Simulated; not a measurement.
LaZn, space group Pm-3m, a dry run that shows the plan

Computed with an electronic-structure code through its Python package.

The script, `run_plan.py`:
```python
import logging
import sys

import dft as az

logging.basicConfig(stream=sys.stdout, format='%(name)s: %(message)s')
log = logging.getLogger('dft_job')
log.setLevel(logging.INFO)


def main() -> None:
    crystal = (
        az.Lattice.from_parameters(3.75, 3.75, 3.75, alpha=90.0, beta=90.0, gamma=90.0)
        .atom('La', (0.5, 0.5, 0.5))
        .atom('Zn', (0.0, 0.0, 0.0))
    )

    base = (
        crystal.calculation()
        .functional('r2scan')
        .pseudopotentials('paw')
        .kpoints(6, center='gamma')
        .occupations('cold', width=100 * az.meV)
    )
    session = base.session()
    print('features:', ', '.join(session.active_features))
    print('SCF threshold (eV):', session.dr2_threshold)
    planned = session.plan(dry_run=True)
    told = planned.describe()
    for name in ('ecut_ev', 'ecutrho_ev', 'n_bands', 'nominal_top_band', 'n_pw_range', 'fft_dense', 'fft_smooth', 'n_sym_ops', 'cell_volume_ang3'):
        log.info(f'{name:18s} {told[name]}')
    log.info('irreducible k-points and weights')
    for k, weight in zip(told.kpoints_frac, told.kweights):
        log.info(f'  {k[0]:8.4f} {k[1]:8.4f} {k[2]:8.4f}  {weight:.5f}')


if __name__ == '__main__':
    main()
```

Output of `python run_plan.py`:
```text
DeckWarning: basis.ecutwfc = 500 eV, auto-derived from the records' recommended cutoffs: set by La (their level for a meta-GGA)
features: FinerXcGrid, AnyPaw, Paw, Mgga, R2scan, FractionalOccupations, ColdSmearing
SCF threshold (eV): 1e-07
dft_job: ecut_ev            500.0
dft_job: ecutrho_ev         2000.0
dft_job: n_bands            16
dft_job: nominal_top_band   12
dft_job: n_pw_range         [1322, 1357]
dft_job: fft_dense          [30, 30, 30]
dft_job: fft_smooth         [27, 27, 27]
dft_job: n_sym_ops          48
dft_job: cell_volume_ang3   52.734375
dft_job: irreducible k-points and weights
dft_job:     0.0000   0.0000   0.0000  0.00463
dft_job:     0.0000   0.0000   0.1667  0.02778
dft_job:     0.0000   0.0000   0.3333  0.02778
dft_job:     0.0000   0.0000  -0.5000  0.01389
dft_job:     0.0000   0.1667   0.1667  0.05556
dft_job:     0.0000   0.1667   0.3333  0.11111
dft_job:     0.0000   0.1667  -0.5000  0.05556
dft_job:     0.0000   0.3333   0.3333  0.05556
dft_job:     0.0000   0.3333  -0.5000  0.05556
dft_job:     0.0000  -0.5000  -0.5000  0.01389
dft_job:     0.1667   0.1667   0.1667  0.03704
dft_job:     0.1667   0.1667   0.3333  0.11111
dft_job:     0.1667   0.1667  -0.5000  0.05556
dft_job:     0.1667   0.3333   0.3333  0.11111
dft_job:     0.1667   0.3333  -0.5000  0.11111
dft_job:     0.1667  -0.5000  -0.5000  0.02778
dft_job:     0.3333   0.3333   0.3333  0.03704
dft_job:     0.3333   0.3333  -0.5000  0.05556
dft_job:     0.3333  -0.5000  -0.5000  0.02778
dft_job:    -0.5000  -0.5000  -0.5000  0.00463
```
(Warnings from the package without file and line.)

Cost: the run behind this (2 atoms in its input) took 0.9 s of wall time on one thread of Arm Neoverse V2. The host was shared, and the program was a development build.
